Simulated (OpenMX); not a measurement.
# SiTe2 (P-3m1) in OpenMX: equation of state, part 2 of 2

OpenMX 3.8.5.

## 5. Single point, PBE, 30.70 Å³/atom (volume scaled by 1.04)

Input file SiTe2.dat:

```
System.CurrrentDirectory             ./
System.Name                          SiTe2
DATA.PATH                            ./DFT_DATA13
level.of.stdout                      1
level.of.fileout                     0
Species.Number                       2
<Definition.of.Atomic.Species
  Te  Te7.0-s3p2d2f1         Te_PBE13
  Si  Si7.0-s2p2d1           Si_PBE13
Definition.of.Atomic.Species>

Atoms.Number                         3
Atoms.SpeciesAndCoordinates.Unit     FRAC
<Atoms.SpeciesAndCoordinates
    1  Te    0.6666666667    0.3333333333    0.2265916000   8.000  8.000
    2  Te    0.3333333333    0.6666666667    0.7734084000   8.000  8.000
    3  Si    0.0000000000    0.0000000000    0.0000000000   2.000  2.000
Atoms.SpeciesAndCoordinates>

Atoms.UnitVectors.Unit               Ang
<Atoms.UnitVectors
     3.8504822966    0.0000000000    0.0000000000
    -1.9252411483    3.3346154857    0.0000000000
     0.0000000000    0.0000000000    7.1722429566
Atoms.UnitVectors>

scf.XcType                           GGA-PBE
scf.SpinPolarization                 off
scf.ElectronicTemperature            580.226
scf.maxIter                          100
scf.EigenvalueSolver                 band
scf.Kgrid                            9 9 5
scf.Mixing.Type                      rmm-diisk
scf.Init.Mixing.Weight               0.05
scf.Min.Mixing.Weight                0.001
scf.Max.Mixing.Weight                0.3
scf.Mixing.History                   25
scf.Mixing.StartPulay                8
scf.criterion                        1.0e-8
MD.Type                              nomd
scf.Ngrid                            45 45 96
scf.energycutoff                     500.0
```

Potentials or basis: OpenMX 2013 PBE set, Te7.0-s3p2d2f1, Si7.0-s2p2d1, fixed grid of 45 × 45 × 96 points.

Started as:

```bash
> openmx SiTe2.dat -nt 1 > SiTe2.std
```

SiTe2.out:

```text
Required cutoff energy (Ryd) for 3D-grids = 500.5892
      Used cutoff energy (Ryd) for 3D-grids = 503.3100, 503.3100, 495.1475
  Num. of grids of a-, b-, and c-axes = 45, 45, 96

  Num.Grid1.    45
  Num.Grid2.    45
  Num.Grid3.    96

  Cell_Volume =    621.458873738453 (Bohr^3)
  GridVol     =      0.003196804906 (Bohr^3)
  Cell vectors (bohr) of the grid cell (gtv)
    gtv_a =  0.161696810321,  0.000000000000,  0.000000000000
    gtv_b = -0.080848405161,  0.140033545450,  0.000000000000
    gtv_c =  0.000000000000,  0.000000000000,  0.141183061578
    |gtv_a| =  0.161696810321
    |gtv_b| =  0.161696810322
    |gtv_c| =  0.141183061578

***********************************************************

***********************************************************
                  SCF history at MD= 1
***********************************************************

   SCF=   1  NormRD=  1.000000000000  Uele= -35.381009394525
   SCF=   2  NormRD=  1.774725816939  Uele= -35.362166037033
   SCF=   3  NormRD=  1.738192086698  Uele= -35.358008057904
   SCF=   4  NormRD=  0.908946705400  Uele= -35.266671654002
   SCF=   5  NormRD=  0.560540356128  Uele= -35.281608036834
   SCF=   6  NormRD=  0.379944258722  Uele= -35.322719347636
   SCF=   7  NormRD=  0.266637075457  Uele= -35.363530438478
   SCF=   8  NormRD=  0.189406403595  Uele= -35.396963358768
   SCF=   9  NormRD=  0.020280841450  Uele= -35.490841456518
   SCF=  10  NormRD=  0.018599323428  Uele= -35.492084503799
   SCF=  11  NormRD=  0.001612682018  Uele= -35.489844674544
   SCF=  12  NormRD=  0.000243998254  Uele= -35.489903635287
   SCF=  13  NormRD=  0.000016294535  Uele= -35.489911399458
   SCF=  14  NormRD=  0.000003128969  Uele= -35.489918660675
   SCF=  15  NormRD=  0.000000293383  Uele= -35.489919706733
   SCF=  16  NormRD=  0.000000028547  Uele= -35.489919522341
   SCF=  17  NormRD=  0.000000007171  Uele= -35.489919520620

***********************************************************
        Total energy (Hartree) at MD = 1
***********************************************************

  Uele.        -35.489919520620

[... 215 lines left out ...]
   sum over m+mul  2.093247523  2.093247523   4.186495046   0.000000000
  d3z^2-r^2   0    1.000200288  1.000200288   2.000400576   0.000000000
  dx^2-y^2    0    1.000120493  1.000120493   2.000240986   0.000000000
  dxy         0    1.000140696  1.000140696   2.000281391   0.000000000
  dxz         0    1.000244599  1.000244599   2.000489199   0.000000000
  dyz         0    1.000243619  1.000243619   2.000487238   0.000000000
   sum over m      5.000949695  5.000949695  10.001899390   0.000000000
  d3z^2-r^2   1    0.029538153  0.029538153   0.059076307   0.000000000
  dx^2-y^2    1    0.044687984  0.044687984   0.089375967   0.000000000
  dxy         1    0.044647310  0.044647310   0.089294619   0.000000000
  dxz         1    0.043706190  0.043706190   0.087412379   0.000000000
  dyz         1    0.043703546  0.043703546   0.087407091   0.000000000
   sum over m      0.206283182  0.206283182   0.412566363   0.000000000
   sum over m+mul  5.207232877  5.207232877  10.414465753   0.000000000
  f5z^2-3r^2  0    0.001552946  0.001552946   0.003105892   0.000000000
  f5xz^2-xr^2 0    0.007348536  0.007348536   0.014697072   0.000000000
  f5yz^2-yr^2 0    0.007331835  0.007331835   0.014663669   0.000000000
  fzx^2-zy^2  0    0.007093990  0.007093990   0.014187979   0.000000000
  fxyz        0    0.007098401  0.007098401   0.014196803   0.000000000
  fx^3-3*xy^2 0    0.003645854  0.003645854   0.007291708   0.000000000
  f3yx^2-y^3  0    0.002120534  0.002120534   0.004241067   0.000000000
   sum over m      0.036192095  0.036192095   0.072384189   0.000000000
   sum over m+mul  0.036192095  0.036192095   0.072384189   0.000000000

    3   Si          Up spin      Down spin     Sum           Diff
            multiple
  s           0    0.540425923  0.540425923   1.080851847   0.000000000
   sum over m      0.540425923  0.540425923   1.080851847   0.000000000
  s           1    0.013312578  0.013312578   0.026625155   0.000000000
   sum over m      0.013312578  0.013312578   0.026625155   0.000000000
   sum over m+mul  0.553738501  0.553738501   1.107477002   0.000000000
  px          0    0.230981288  0.230981288   0.461962576   0.000000000
  py          0    0.231119127  0.231119127   0.462238254   0.000000000
  pz          0    0.239907390  0.239907390   0.479814780   0.000000000
   sum over m      0.702007805  0.702007805   1.404015610   0.000000000
  px          1   -0.011207485 -0.011207485  -0.022414970   0.000000000
  py          1   -0.011200733 -0.011200733  -0.022401466   0.000000000
  pz          1   -0.012197297 -0.012197297  -0.024394595   0.000000000
   sum over m     -0.034605515 -0.034605515  -0.069211030   0.000000000
   sum over m+mul  0.667402290  0.667402290   1.334804580   0.000000000
  d3z^2-r^2   0    0.014689359  0.014689359   0.029378718   0.000000000
  dx^2-y^2    0    0.027852431  0.027852431   0.055704862   0.000000000
  dxy         0    0.027838223  0.027838223   0.055676447   0.000000000
  dxz         0    0.052174662  0.052174662   0.104349325   0.000000000
  dyz         0    0.052196036  0.052196036   0.104392073   0.000000000
   sum over m      0.174750712  0.174750712   0.349501425   0.000000000
   sum over m+mul  0.174750712  0.174750712   0.349501425   0.000000000

***********************************************************
       xyz-coordinates (Ang) and forces (Hartree/Bohr)
***********************************************************

<coordinates.forces
  3
    1    Te     1.92524   1.11154   1.62517   0.000002691830  0.000005379945  0.000254358951
    2    Te    -0.00000   2.22308   5.54707  -0.000002691784 -0.000005379945 -0.000254358954
    3    Si     0.00000   0.00000   0.00000  -0.000000000046 -0.000000000000  0.000000000019
coordinates.forces>

***********************************************************
       Fractional coordinates of the final structure
***********************************************************

     1     Te     0.66666666670000   0.33333333330000   0.22659160000000
     2     Te     0.33333333330000   0.66666666670000   0.77340840000000
     3     Si     0.00000000000000   0.00000000000000   0.00000000000000
```

Results:

- Free energy: -5492.0914 eV
- Largest force: 0.013 eV/Å
- Band gap on the k mesh: none (metal or under the smearing width)
- Mulliken charges: Te -0.60; Si +1.21 e

Caveat: the basis has few d functions beyond the semicore shells, which can make volumes several per cent too large; Mulliken charges move with the basis; this functional lacks dispersion, which binds the layers, so the pressure and a relaxed spacing across them are unreliable; the basis of atomic orbitals isn't converged, which shifts pressures, moduli and gaps.

## 6. Single point, PBE, 27.75 Å³/atom (volume scaled by 0.94)

SiTe2.dat, as its differences from that of step 5:

```diff
@@ -21,5 +21,5 @@
 <Atoms.UnitVectors
-     3.8504822966    0.0000000000    0.0000000000
-    -1.9252411483    3.3346154857    0.0000000000
-     0.0000000000    0.0000000000    7.1722429566
+     3.7228879833    0.0000000000    0.0000000000
+    -1.8614439916    3.2241155689    0.0000000000
+     0.0000000000    0.0000000000    6.9345746998
 Atoms.UnitVectors>
```

Potentials or basis: OpenMX 2013 PBE set, Te7.0-s3p2d2f1, Si7.0-s2p2d1, fixed grid of 45 × 45 × 96 points.

Started as:

```bash
> openmx SiTe2.dat -nt 1 > SiTe2.std
```

The run converged. Its results:

```yaml
Free_energy: -5491.9814 eV
Largest_force: 0.933 eV/Å
Band_gap_on_the_k_mesh: none (metal or under the smearing width)
Mulliken_charges: Te -0.66; Si +1.32 e
```

Caveat: the basis has few d functions beyond the semicore shells, which can make volumes several per cent too large; Mulliken charges move with the basis; this functional lacks dispersion, which binds the layers, so the pressure and a relaxed spacing across them are unreliable; the basis of atomic orbitals isn't converged, which shifts pressures, moduli and gaps.

## 7. Single point, PBE, 31.29 Å³/atom (volume scaled by 1.06)

SiTe2.dat, as its differences from that of step 6:

```diff
@@ -21,5 +21,5 @@
 <Atoms.UnitVectors
-     3.7228879833    0.0000000000    0.0000000000
-    -1.8614439916    3.2241155689    0.0000000000
-     0.0000000000    0.0000000000    6.9345746998
+     3.8750083228    0.0000000000    0.0000000000
+    -1.9375041614    3.3558556474    0.0000000000
+     0.0000000000    0.0000000000    7.2179272645
 Atoms.UnitVectors>
```

Started as:

```bash
> openmx SiTe2.dat -nt 1 > SiTe2.std
```

Results (log left out):

| Item | Value |
| --- | --- |
| Free energy | -5492.0767 eV |
| Largest force | 0.131 eV/Å |
| Band gap on the k mesh | none (metal or under the smearing width) |
| Mulliken charges | Te -0.59; Si +1.19 e |

Caveat: the basis has few d functions beyond the semicore shells, which can make volumes several per cent too large; Mulliken charges move with the basis; this functional lacks dispersion, which binds the layers, so the pressure and a relaxed spacing across them are unreliable; the basis of atomic orbitals isn't converged, which shifts pressures, moduli and gaps.

## 8. Equation of state, PBE

Potentials or basis: OpenMX 2013 PBE set, Te7.0-s3p2d2f1, Si7.0-s2p2d1, fixed grid of 45 × 45 × 96 points.

This step only gathers the single runs of the series.

What came out:

| Item | Value |
| --- | --- |
| Equilibrium volume | 30.18 Å³/atom |
| Bulk modulus at fixed shape and positions | 53 GPa |
| Pressure derivative of the bulk modulus | 4.6 |

Energy against volume, from the lowest point:
```tsv
volume (Å³/atom)	energy (meV/atom)
27.745	38.12
28.336	21.00
28.926	9.32
29.516	2.46
30.107	0.00
30.697	1.46
31.287	6.36
```

Caveat: the basis has few d functions beyond the semicore shells, which can make volumes several per cent too large; volumes in these bases differ from converged ones by about 1 %, for some elements by several; the cell was scaled at fixed shape and fractional positions, which overstates the stiffness of a crystal with free parameters, most of all of layers and chains; this functional lacks dispersion, which binds the layers, so the pressure and a relaxed spacing across them are unreliable; the basis of atomic orbitals isn't converged, which shifts pressures, moduli and gaps. The run has no spin-orbit coupling, so splittings on Te are missing.
